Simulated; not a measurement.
Input file:

```yaml
crystal:
  lattice:
    - [-1.8272848, 1.8272848, 2.376277635]
    - [1.8272848, -1.8272848, 2.376277635]
    - [1.8272848, 1.8272848, -2.376277635]
  atoms:
    - { symbol: Zr, position: [0.0, 0.0, 0.0] }
    - { symbol: H, position: [0.75, 0.25, 0.5] }
    - { symbol: H, position: [0.25, 0.75, 0.5] }
basis:
  ecutwfc: 420
kpoints:
  mp_grid: { grid: [16, 16, 16] }
hamiltonian:
  xc: pbesol
scf:
  occupations: { method: gaussian, width: 0.1 }
output:
  forces: true
  stress: true
  eigenvalues: true
```

Run as
```bash
dft run input.yaml --threads 1 --pin off --max-ram 1331MiB --backend cpu --events-out ev --progress --plain --runs-dir out
```

The calculation used an electronic-structure code, DFT PBEsol, scalar-relativistic, plane waves, PAW.

Abridged output:

```
Pseudopotentials: kind: paw
Pseudopotential: Zr, paw, valence charge 12, recommended cutoff 420 eV (normal)
Pseudopotential: H, paw, valence charge 1, recommended cutoff 420 eV (normal)
Functional definition: PBEsol
Crystal: 3 atoms, lattice volume = 31.737 Å³
Basis set: ecut = 420 eV, 611 PW (Γ), exchange–correlation on 48×48×48 points (8 copies of the dense FFT grid, shifted against one another)
Bands: 11, of which v1, the nominal top of the filled ones, is band 7 counted from 1 (6 counted from 0)
Symmetry: 16 space group operations
Space group: I4/mmm (ITA 139), of the structure as read, at distance tolerance 3.2e-5 Å
k-points: 349 of 4096
Initial density: superposition of atomic densities (neutral atoms: chi_scale 0, normalization atom), corrected by the library's trained network
Initial wavefunctions: pseudopotential atomic-orbital guess
Functional: x = pbesol(κ = 0.804, μ = 0.12345679), c = pbesol(β = 0.046)
SCF iter   1: F=—  HF=-4161.580921 eV  |F-HF|=—  |Δ(HF+E_count)|=         —  Δρ=7.91e-3  dr2=1.46e-2  ethr=1.77e-3  ⟨swp⟩=5.0  Hψ=20507  notcnv=0
SCF iter   2: F=—  HF=-4161.577269 eV  |F-HF|=—  |Δ(HF+E_count)|=   3.65e-3  Δρ=4.23e-3  dr2=4.60e-3  ethr=1.05e-4  ⟨swp⟩=1.0  Hψ=6631  notcnv=0
SCF iter   3: F=—  HF=-4161.575874 eV  |F-HF|=—  |Δ(HF+E_count)|=   1.40e-3  Δρ=3.09e-4  dr2=2.14e-5  ethr=3.29e-5  ⟨swp⟩=2.0  Hψ=4457  notcnv=0
SCF iter   4: F=—  HF=-4161.575874 eV  |F-HF|=—  |Δ(HF+E_count)|=   2.78e-7  Δρ=1.10e-4  dr2=2.73e-6  ethr=1.53e-7  ⟨swp⟩=2.2  Hψ=5265  notcnv=0
SCF iter   5: F=—  HF=-4161.575873 eV  |F-HF|=—  |Δ(HF+E_count)|=   6.15e-7  Δρ=2.15e-5  dr2=1.38e-7  ethr=1.95e-8  ⟨swp⟩=2.0  Hψ=5878  notcnv=0
SCF iter   6: F=-4161.575873 eV  HF=-4161.575873 eV  |F-HF|=1.25e-9  |Δ(HF+E_count)|=   5.26e-8  Δρ=4.13e-6  dr2=2.69e-9  ethr=7.14e-10  ⟨swp⟩=4.6  Hψ=14716  notcnv=0
SCF 1 converged in 6 iterations: F = -4161.575873 eV  dr2 = 2.69e-9
SCF converged after 6 iterations
Free energy (F): -4161.575873 eV
Harris-Foulkes:  -4161.575873 eV  (|F-HF|=1.25e-9)
Internal energy: -4161.571366 eV  (E = F + TS)
E sigma→0 (E₀):  -4161.573619 eV
Entropy (-TS):   -0.004508 eV (-1.503 meV/atom)
Fermi energy:    10.846100 eV
--- Per-component energies (eV) ---
  E_band       = -136.809271
  E_kinetic    = 356.233042
  E_local      = -729.782261  (includes V_loc(G=0)·N_el)
  E_nonlocal   = 83.325264
  E_hartree    = 224.025358
  E_xc         = -177.397613
  E_vxc        = -212.438463  (∫ρ·V_xc dr)
  E_paw        = -2900.613594  (= ΣΔE_a)
  E_vpaw       = -82.194213  (= ΣTr[D̂ρ^β])
  E_aug_tail   = -0.002235  (compensation charges beyond the density's cutoff)
  E_ewald      = -1017.525047
  E_core_change = 0.165720  (= ΣΔE_core)
  E_smearing   = -0.004508  (= −TS)
--- Forces (eV/Å), atoms counted from 1 ---
  atom   1  Zr     0.00000000     0.00000000     0.00000000
  atom   2  H      0.00000000     0.00000000     0.00000000
  atom   3  H      0.00000000     0.00000000     0.00000000
--- Stress (GPa, compression-positive) ---
      -16.884585       0.000000       0.000000
        0.000000     -16.884585       0.000000
        0.000000       0.000000     -17.286234
  P = ⅓ Tr σ = -17.0185 GPa (-170.185 kbar)
--- Band table (eV; the first three rows and the last of 349) ---
  k-point 0: bands = ["-38.6404", "-16.4908", "-16.4908", "-16.4618", "1.7902", "9.7204", "10.4322", "10.4322", "10.8883", "12.3003", "13.0409"]
  k-point 1: bands = ["-38.6384", "-16.5072", "-16.4943", "-16.4677", "1.8970", "8.9138", "10.5150", "10.9435", "11.3548", "12.2030", "13.0024"]
  k-point 2: bands = ["-38.6328", "-16.5535", "-16.5042", "-16.4842", "2.2103", "7.9602", "10.7619", "11.1100", "11.8200", "12.6501", "13.0094"]
  k-point 348: bands = ["-38.5760", "-16.8607", "-16.6648", "-16.6648", "4.5866", "6.8151", "7.9887", "13.9711", "14.0516", "14.0516", "16.2438"]
```

Self-consistency was reached.

Cost: the PBEsol single point behind this (3 atoms in its input) took 14 s (wall time) on one thread (processor not recorded). The program was a development build.
